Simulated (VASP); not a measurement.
**ZnCo under changes of volume**

One of the cells (12.525 Å³/atom); the others are scaled copies at fixed shape and fractional positions:

```
Zn Co
1.0
     2.62449    0.00000    0.00000
    -1.31225    2.27288    0.00000
     0.00000    0.00000    4.19931
Zn Co
1 1
Direct
  0.66667 0.33333 0.00000
  0.00000 0.00000 0.50000
```

The cell comes from a database or a generator and needn't be the stable form of this composition.

* Program: VASP 6.6.1
* Functional: PBE
* Potentials or basis: VASP PAW PBE potentials, release 64 (Zn, Co)
* Cutoff: 520 eV
* k mesh: 12 × 12 × 7
* Occupations: fermi-dirac, width 0.05 eV
* Spin: collinear spin, ferromagnetic start
* Starting moments: [0.0, 2.0] μB

| volume (Å³/atom) | energy over the lowest point (meV/atom) | pressure (GPa) | moment (μB per cell) |
| --- | --- | --- | --- |
| 11.542 | 23.79 | 10.9 | 1.37 |
| 11.788 | 9.85 | 7.1 | 1.39 |
| 12.034 | ? | ? | ? |
| 12.525 | 0.00 | -2.2 | 1.43 |
| 12.770 | 5.41 | -4.7 | 1.44 |
| 13.016 | 14.38 | -6.9 | 1.44 |

Q: What does the run at 12.034 Å³/atom give?

A: Energy over the lowest point 1.66 meV/atom; pressure 3.6 GPa; moment 1.41 μB per cell.

Worked out: A Birch-Murnaghan fit of order 3 (a polynomial in V^(-2/3)) to the other rows has its minimum at 12.32 Å³/atom with B0 = V·E''(V) = 144 GPa and B' = 5.0 at fixed shape and positions, which overstates the stiffness. It gives 1.66 meV/atom at 12.034 Å³/atom, against the run's 1.66, and -dE/dV = 3.6 GPa, against 3.6. A parabola through the other rows of the moment, of slope 0.0625 μB per Å³/atom there, gives 1.41 μB, against the run's 1.41.

Energies are extrapolated to zero smearing.

Timing: 6 timed runs behind this (PBE equation of state; inputs of 2 atoms) needed 43 to 50 s of wall time each (median 47 s), on one MPI rank of Intel Xeon 6975P-C (Granite Rapids). Launch command: `mpirun -np 1 vasp_std > vasp.out`. The hosts were shared, so the times are rough.
